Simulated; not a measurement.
**Spin-resolved density of states of KTiS₂ (R3m)**

```xyz
4
Lattice="1.8250 1.0537 7.3718 -1.8250 1.0537 7.3718 0.0000 -2.1074 7.3718" Properties=species:S:1:pos:R:3 pbc="T T T"
K     0.0000    0.0000    4.0177
Ti    0.0000    0.0000    0.2919
S     0.0000    0.0000   13.6631
S     0.0000    0.0000    9.0523
```

The source of the geometry is a structure from the Materials Project; atoms and cell stay fixed.

Settings: LDA, 11×11×11 k mesh, Fermi–Dirac smearing of 0.03 eV. LAPW is all-electron LAPW. Site moments are integrated in spheres about the atoms. Start moments (μB): Ti2 1. DFT+U (Dudarev's form): U = 4.0 eV on Ti d.

Density of states, smoothed by a Gaussian of 0.15 eV:

```tsv
E − E_F (eV)	majority (states/eV/cell)	minority (states/eV/cell)
-7.00	0.00	0.00
-6.60	0.00	0.00
-6.20	0.00	0.00
-5.80	0.07	0.00
-5.40	0.67	0.16
-5.00	1.47	0.95
-4.60	2.00	2.27
-4.20	1.50	1.17
-3.80	1.22	0.68
-3.40	1.89	1.88
-3.00	2.27	3.32
-2.60	1.75	2.02
-2.20	1.36	1.45
-1.80	1.54	0.77
-1.40	1.31	0.27
-1.00	0.47	0.02
-0.60	0.01	0.00
-0.20	0.00	0.00
0.20	0.00	0.00
0.60	0.01	0.00
1.00	1.66	0.23
1.40	3.44	1.51
1.80	0.84	2.55
2.20	2.25	1.65
2.60	2.16	2.34
```

**Question.** What spin moment does the cell carry?

**Answer.** 1.00 μB. Site moments (μB): K1 0.00, Ti2 0.95, S3 -0.02, S4 -0.03.

Löwdin populations of d and f shells (filled inner shells left out):

```tsv
shell	up	down
Ti2 3d	1.78	0.73
```

None of this fixes the real material's magnetic order: only patterns that fit the cell were computed, at zero temperature, with a functional that can overstate moments.

The run behind this (4 atoms in its input) took 6.8 min of wall time on 2 threads of Arm Neoverse V2, with a peak memory of 2.6 GiB. The command was `dft run input.yaml --threads 2 --pin off --max-ram 6144MiB --backend cpu --events-out ev --progress --plain --runs-dir out`. The host was shared, so the time is rough. The program was a development build.
